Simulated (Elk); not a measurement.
The cell is COD entry 9008714, as deposited and not checked against the literature; nothing was relaxed.

A run on SmAs: DFT, PBE, all-electron APW+lo, Dirac cores, scalar-relativistic bands (Elk 11.2.3 with local patches). The input:

```
tasks
  0
  110
  115
  15

xctype
  20

rgkmax
  8.0

gmaxvr
  16.0

lmaxapw
  10

lmaxo
  8

lmaxi
  3

nrmtscf
  2.0

nempty
  8

epspot
  1e-06

epsengy
  1e-05

maxscl
  60

hmaxvr
  6.0

swidth
  0.002

mixtype
  0

beta0
  0.8

reducebf
  0.5

spinpol
  .true.

tforce
  .true.

spincore
  .true.

sppath
  './'

avec
  0.00000000000 5.59453419195 5.59453419195
  5.59453419195 0.00000000000 5.59453419195
  5.59453419195 5.59453419195 0.00000000000

atoms
  2
  'Sm.in'
  1
  0.000000000000 0.000000000000 0.000000000000   0.000 0.000 1.000
  'As.in'
  1
  0.500000000000 0.500000000000 0.500000000000   0.000 0.000 0.000

ngridk
  10 10 10
```

Total energy and RMS change of the potential by loop (first and last loops):

```tsv
loop	E (Ha)	RMS ΔV (Ha)
1	-12628.121280	–
2	-13161.147256	3.96e+00
3	-11973.048931	7.93e+00
4	-13042.183410	8.06e+00
5	-12376.516990	5.42e+00
53	-11864.959872	8.11e+00
54	-13163.249896	6.53e+00
55	-12380.740260	4.91e+00
56	-12777.181710	3.40e+00
57	-13160.063056	3.38e+00
58	-11881.979160	7.57e+00
59	-13139.745528	6.24e+00
60	-12396.007150	–
```

Messages:

```
Warning(linengy): could not find 2 linearisation energies in s.c. loop 3
Warning(rhonorm): total charge density incorrect for s.c. loop 3
 Calculated :    85.36570535
 Required   :    95.00000000
[...]
Warning(linengy): could not find 1 linearisation energies in s.c. loop 1
Warning(rhonorm): total charge density incorrect for s.c. loop 1
 Calculated :    109.4271338
 Required   :    95.00000000
```

Question: Is the run sound, and if not, why?

Answer: No. The loop stopped after 60 iterations without meeting its targets: with linear mixing, beta0 = 0.8 the potential runs away or oscillates, and any warnings on linearisation energies follow from that.

Cost: the Elk run behind this (2 atoms in its input) lasted 36 min of wall time on one thread (processor not recorded).
